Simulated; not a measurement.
## GeBi$_{2}$O$_{5}$: reading a single point

```
CELL_PARAMETERS angstrom
0.00000 5.53379 0.00000
7.89167 -2.76689 0.00000
0.00000 0.00000 -5.41592
ATOMIC_POSITIONS crystal
Bi 0.38585 0.33554 0.75000
Bi 0.61415 0.66446 0.25000
Bi 0.05031 0.66446 0.75000
Bi 0.94969 0.33554 0.25000
O 0.57900 0.00000 0.47100
O 0.42100 0.00000 0.97100
O 0.26380 0.19160 0.33400
O 0.73620 0.80840 0.83400
O 0.07220 0.80840 0.33400
O 0.92780 0.19160 0.83400
Ge 0.68620 0.00000 0.78740
Ge 0.31380 0.00000 0.28740
O 0.73500 0.50600 0.52500
O 0.26500 0.49400 0.02500
O 0.22900 0.49400 0.52500
O 0.77100 0.50600 0.02500
```

The numbers come from plane-wave PAW DFT: PBE, no spin polarisation, 420 eV, 5×5×5 Γ-centred k points, fermi-dirac occupations (width 0.1 eV). Nothing was relaxed.

(1) Is the cell too large or too small?

(2) Metal or insulator? Give the gap.

(3) Describe some of the short contacts.

(4) How is the charge shared?

Origin: a database entry at a rescaled volume. Caveats: an odd or shifted mesh can miss the band edges, so this level's true gap may be smaller; no spin-orbit coupling, which can shift this gap by tenths of an eV.

Answers

(1) The pressure is 3.9 GPa (compression positive), so with the atoms held at these fractions the cell would first expand; the forces are large, so a full relaxation may end otherwise. The principal stresses 3.4, 3.9, 4.5 GPa differ, so its shape would change too.

(2) The gap on the k mesh is 2.62 eV; the mesh may miss the band edges, so the true gap of this level can be smaller.

(3) O–Ge at 1.73 Å: least valence density 1.13 e/Å³ and ELF 0.49 there. Bi–O at 2.18 Å: least valence density 0.62 e/Å³ and ELF 0.28 there. These are pseudo-fields; inside the PAW spheres they differ from the all-electron ones.

(4) Bader charges in e: Ge +2.35, Bi +1.90, O -1.30 to -1.18. In the mean Ge gives up most and O takes most.

Timing: the run behind this (16 atoms in its input) took 4.3 min (wall time) on one thread (processor not recorded). The program was a development build.
